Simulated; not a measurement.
Runs of the program on PdRh. The structure is trigonal, space group R-3m (No. 166). The conventional cell has a = 2.758 Å, b = 2.758 Å, c = 13.486 Å, α = 90.00°, β = 90.00°, γ = 120.00°. Pd (site symmetry -3m) has 6 Rh at 2.75 Å and 6 Pd at 2.76 Å as nearest neighbours. Around Rh (site symmetry -3m) lie 6 Pd at 2.75 Å and 6 Rh at 2.76 Å. The cell comes from a database or a generator and needn't be the stable form of this composition.

```tsv
task	level	potentials or basis	spin	k mesh	cutoff (eV)	basis error allowed	pressure (GPa)
band structure	PBEsol	all-electron LAPW, inner shells corrected to Dirac's equation	off	11 × 11 × 11	265	0.001 eV/atom	-11.7
band structure	PBEsol	all-electron LAPW, non-relativistic	off	11 × 11 × 11	265	0.001 eV/atom	-2.5
single point	PBEsol	all-electron LAPW, scalar-relativistic	off	11 × 11 × 11	265	0.001 eV/atom	-11.7
band structure	PBEsol	all-electron LAPW, scalar-relativistic	off	8 × 8 × 8	265	0.001 eV/atom	-11.7
band structure	LDA	all-electron LAPW, scalar-relativistic	off	11 × 11 × 11	265	0.001 eV/atom	(a)
band structure	PBEsol	all-electron PAW datasets made for the crystal	off	11 × 11 × 11	260	-	-11.7
band structure	PBEsol	all-electron LAPW, relativistic spinors	SOC, no magnetisation	8 × 8 × 8	265	0.001 eV/atom	-11.5
```

Alike in all rows: cell as given; smearing fermi-dirac 0.05 eV.

Q: Estimate the missing entries.

A: (a) -17.3.

Caveats: the k mesh is thin for a metal, which can move the energy by tens of meV per atom (some runs); relativity is left out, which matters for the heavier elements (some runs).

Not every run made on this cell is shown here.

Wall times with 2 atoms in the input: PBEsol single point, 48 s; LDA band structure, 70 s; PBEsol band structure (4 runs), 77 s to 2.6 min each; PBEsol band structure with spin-orbit coupling, 9.4 min. They ran on one thread of various AMD EPYC, Arm Neoverse and Intel Xeon processors. Each time covers all that its run computed. The hosts were shared, so the times are rough. The program was a development build.
